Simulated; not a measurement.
Input and command of a calculation (plane waves; scalar-relativistic PAW potentials unless the input names others):

```yaml
crystal:
  lattice:
    - [-2.7993013019, 5.2855394739, 2.7621629313]
    - [2.7993013019, -5.2855394739, 2.7621629313]
    - [2.7993013019, 5.2855394739, -2.7621629313]
  atoms:
    - { symbol: Be, position: [0.25, 0.25, 0.0] }
    - { symbol: Be, position: [0.75, 0.75, 0.0] }
    - { symbol: Br, position: [0.1139516136, 0.214479894, 0.3284315076] }
    - { symbol: Br, position: [0.8860483864, 0.785520106, 0.6715684924] }
    - { symbol: Br, position: [0.3860483864, 0.714479894, 0.1005282804] }
    - { symbol: Br, position: [0.6139516136, 0.285520106, 0.8994717196] }
basis:
  ecutwfc: 420
kpoints:
  mp_grid: { grid: [6, 6, 6] }
hamiltonian:
  xc: pbe
  dispersion: d3bj
scf:
  occupations: { method: gaussian, width: 0.02 }
  convergence: { dr2_threshold: 1.0e-20 }
  max_iter: 75
output:
  forces: true
  eigenvalues: true
  stress: true
```

```bash
dft run input.yaml --threads 1 --pin off --max-ram 2560MiB --backend cpu --events-out ev --progress --plain --runs-dir out
```

Abridged log:
```
Pseudopotentials: kind: paw
Pseudopotential: Be, paw, valence charge 2, recommended cutoff 420 eV (normal)
Pseudopotential: Br, paw, valence charge 7, recommended cutoff 420 eV (normal)
Functional definition: PBE
Crystal: 6 atoms, lattice volume = 163.474 Å³
Basis set: ecut = 420 eV, 3169 PW (Γ), exchange–correlation on 90×90×90 points (8 copies of the dense FFT grid, shifted against one another)
Bands: 22, of which v1, the nominal top of the filled ones, is band 16 counted from 1 (15 counted from 0)
Symmetry: 8 space group operations
Space group: Ibam (ITA 72), of the structure as read, at distance tolerance 5.5e-5 Å
k-points: 46 of 216
Initial density: superposition of atomic densities (neutral atoms: chi_scale 0, normalization atom), corrected by the library's trained network
Initial wavefunctions: pseudopotential atomic-orbital guess
Functional: x = pbe(κ = 0.804, μ = 0.21951497), c = pbe(β = 0.06672455)
SCF iter   1: F=—  HF=-11325.587488 eV  |F-HF|=—  |Δ(HF+E_count)|=         —  Δρ=6.41e-4  dr2=3.19e-4  ethr=1.77e-3  ⟨swp⟩=10.6  Hψ=6911  notcnv=0
SCF iter   2: F=—  HF=-11325.589025 eV  |F-HF|=—  |Δ(HF+E_count)|=   1.54e-3  Δρ=3.75e-4  dr2=2.20e-4  ethr=9.97e-7  ⟨swp⟩=3.2  Hψ=2908  notcnv=0  defer=54
SCF iter   3: F=—  HF=-11325.589068 eV  |F-HF|=—  |Δ(HF+E_count)|=   4.27e-5  Δρ=2.36e-4  dr2=5.14e-5  ethr=6.87e-7  ⟨swp⟩=2.5  Hψ=1473  notcnv=0  defer=21
automatic band count: iteration 3 solves 21 bands in place of 22: the levels show a gap, and the empty bands left out lie too high to hold charge; the band table lists the bands solved (type scf.n_extra_bands for more)
SCF iter   4: F=—  HF=-11325.589131 eV  |F-HF|=—  |Δ(HF+E_count)|=   6.36e-5  Δρ=3.78e-5  dr2=4.09e-6  ethr=1.60e-7  ⟨swp⟩=2.0  Hψ=1489  notcnv=0  defer=21
SCF iter   5: F=—  HF=-11325.589131 eV  |F-HF|=—  |Δ(HF+E_count)|=   3.16e-7  Δρ=1.94e-5  dr2=1.08e-6  ethr=1.28e-8  ⟨swp⟩=2.6  Hψ=1437  notcnv=0  defer=21
SCF iter   6: F=—  HF=-11325.589181 eV  |F-HF|=—  |Δ(HF+E_count)|=   5.01e-5  Δρ=4.93e-6  dr2=8.38e-8  ethr=3.37e-9  ⟨swp⟩=3.0  Hψ=1581  notcnv=0  defer=21
SCF iter   7: F=—  HF=-11325.589181 eV  |F-HF|=—  |Δ(HF+E_count)|=   2.27e-8  Δρ=1.76e-6  dr2=1.07e-8  ethr=2.62e-10  ⟨swp⟩=2.7  Hψ=1517  notcnv=0  defer=21
SCF iter   8: F=—  HF=-11325.589181 eV  |F-HF|=—  |Δ(HF+E_count)|=   2.97e-9  Δρ=5.72e-7  dr2=1.14e-9  ethr=3.34e-11  ⟨swp⟩=2.8  Hψ=1513  notcnv=0  defer=21
SCF iter   9: F=—  HF=-11325.589181 eV  |F-HF|=—  |Δ(HF+E_count)|=  3.47e-10  Δρ=1.42e-7  dr2=6.93e-11  ethr=3.57e-12  ⟨swp⟩=2.5  Hψ=1510  notcnv=0  defer=21
SCF iter  10: F=—  HF=-11325.589181 eV  |F-HF|=—  |Δ(HF+E_count)|=  2.00e-11  Δρ=6.27e-9  dr2=4.12e-14  ethr=2.17e-13 (applied; sched 1.00e-12)  ⟨swp⟩=2.2  Hψ=1521  notcnv=0  defer=29
SCF iter  11: F=—  HF=-11325.589181 eV  |F-HF|=—  |Δ(HF+E_count)|=  5.46e-12  Δρ=2.68e-9  dr2=1.24e-14  ethr=1.29e-16 (applied; sched 1.00e-12)  ⟨swp⟩=3.0  Hψ=2374  notcnv=0  defer=29
SCF iter  12: F=—  HF=-11325.589181 eV  |F-HF|=—  |Δ(HF+E_count)|=  5.46e-12  Δρ=5.00e-10  dr2=3.94e-16  ethr=3.87e-17 (applied; sched 1.00e-12)  ⟨swp⟩=2.0  Hψ=1488  notcnv=0  defer=29
SCF iter  13: F=—  HF=-11325.589181 eV  |F-HF|=—  |Δ(HF+E_count)|=    0.00e0  Δρ=8.56e-11  dr2=1.03e-17  ethr=1.23e-18 (applied; sched 1.00e-12)  ⟨swp⟩=2.0  Hψ=1638  notcnv=0  defer=29
SCF iter  14: F=—  HF=-11325.589181 eV  |F-HF|=—  |Δ(HF+E_count)|=  1.82e-12  Δρ=2.18e-11  dr2=9.18e-19  ethr=9.19e-19 (applied; sched 1.00e-12)  ⟨swp⟩=1.0  Hψ=937  notcnv=0  defer=29
SCF iter  15: F=-11325.589181 eV  HF=-11325.589181 eV  |F-HF|=1.82e-12  |Δ(HF+E_count)|=  3.64e-12  Δρ=3.17e-12  dr2=9.08e-21  ethr=1.00e-12  ⟨swp⟩=3.9  Hψ=2513  notcnv=0
SCF 1 converged in 15 iterations: F = -11325.589181 eV  dr2 = 9.08e-21
SCF converged after 15 iterations
Free energy (F): -11325.589181 eV
Harris-Foulkes:  -11325.589181 eV  (|F-HF|=1.82e-12)
Internal energy: -11325.589181 eV  (E = F + TS)
E sigma→0 (E₀):  -11325.589181 eV
Fermi energy:    3.706048 eV
  E_disp       = -1.182702  (pairwise vdW)
--- Forces (eV/Å), atoms counted from 1 ---
  atom   1  Be     0.00000000     0.00000000     0.00000000
  atom   2  Be     0.00000000     0.00000000     0.00000000
  atom   3  Br     0.00228623     0.00084837     0.00000000
  atom   4  Br    -0.00228623    -0.00084837     0.00000000
  atom   5  Br     0.00228623    -0.00084837     0.00000000
  atom   6  Br    -0.00228623     0.00084837     0.00000000
--- Stress (GPa, compression-positive) ---
       -0.216440       0.000000       0.000000
        0.000000      -0.227468       0.000000
        0.000000       0.000000      -0.284822
  P = ⅓ Tr σ = -0.2429 GPa (-2.429 kbar)
```

One setting here is needlessly strict: a threshold far tighter than needed (scf.convergence.dr2_threshold: not typed → 1e-20). It leaves the result as it was and can only cost iterations: the run converged in 15 SCF iterations with an energy at zero smearing within 0.01 meV/atom of the reference's, pressure -0.24 GPa, largest force 0.002 eV/Å, gap on the mesh 5.31 eV. A reference run on usual settings, whose relaxation ended at this geometry, converged, and the end of its own relaxation has pressure -0.24 GPa, largest force 0.002 eV/Å, gap on the mesh 5.31 eV.

Time: 13 s on 1 thread of Arm Neoverse V1, with other jobs on the host, peak memory 0.44 GiB.